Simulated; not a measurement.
Cell and atoms are relaxed with the symmetry kept. Start:

```
Ga S
1.0
     5.55350   -3.19750    0.00000
     5.55350    3.19750    0.00000
    -3.63392    0.00000    6.00742
Ga S
4 6
Direct
  0.63979 0.44447 0.12512
  0.44447 0.63979 0.62512
  0.26820 0.13232 0.11559
  0.13232 0.26820 0.61559
  0.90890 0.08110 0.98380
  0.08110 0.90890 0.48380
  0.43030 0.24530 0.49990
  0.24530 0.43030 0.99990
  0.59010 0.75810 0.00840
  0.75810 0.59010 0.50840
```

All numbers below come from DFT PBE, scalar-relativistic, plane waves, PAW.

Plane waves to 420 eV, a k mesh through Γ of 6×6×6 on the computed 10-atom cell and Gaussian smearing (0.02 eV); no spin polarisation.

What does it relax to?

The volume rises by 1.52 Å³/atom to 22.85 Å³/atom, and the energy falls by 13.1 meV/atom. Final structure:
```cif
data_structure
_symmetry_space_group_name_H-M 'P 1'
_symmetry_Int_Tables_number 1
_cell_length_a 6.5897
_cell_length_b 6.5897
_cell_length_c 7.1259
_cell_angle_alpha 116.629
_cell_angle_beta 116.629
_cell_angle_gamma 59.596
_cell_volume 228.53
loop_
_atom_site_label
_atom_site_type_symbol
_atom_site_fract_x
_atom_site_fract_y
_atom_site_fract_z
_atom_site_occupancy
Ga1 Ga 0.63899 0.44347 0.12669 1
Ga2 Ga 0.44347 0.63899 0.62669 1
Ga3 Ga 0.26552 0.13591 0.11649 1
Ga4 Ga 0.13591 0.26552 0.61649 1
S1 S 0.90834 0.09175 0.97945 1
S2 S 0.09175 0.90834 0.47945 1
S3 S 0.42388 0.25181 0.49994 1
S4 S 0.25181 0.42388 0.99994 1
S5 S 0.58058 0.75833 0.01025 1
S6 S 0.75833 0.58058 0.51025 1
```

Course of the relaxation (steps run on the plane waves of an earlier cell, and the basis is chosen afresh near the end, so energy and pressure can step there; trial steps that raised the energy were taken back; energies are free energies):

```tsv
step	E − E_final (meV/atom)	largest force component (eV/Å)	P (GPa)	V (Å³/atom)
1	13.1	0.210	3.58	21.34
2	1.7	0.149	0.71	22.68
3	0.5	0.027	0.06	22.81
4	0.4	0.016	-0.02	22.83
5	0.3	0.017	0.04	22.86
6	0.3	0.006	-0.01	22.86
7	0.3	0.002	0.00	22.85
8	0.0	0.002	0.00	22.85
```

Timing: a run of the PBE cell relaxation behind this (10 atoms in its input) took 6.3 min (wall time) on 2 threads of Arm Neoverse V1, with a peak memory of 0.91 GiB. Command: `dft run input.yaml --threads 2 --pin off --max-ram 5120MiB --backend cpu --events-out ev --progress --plain --runs-dir out`. The host was shared, and the program was a development build.
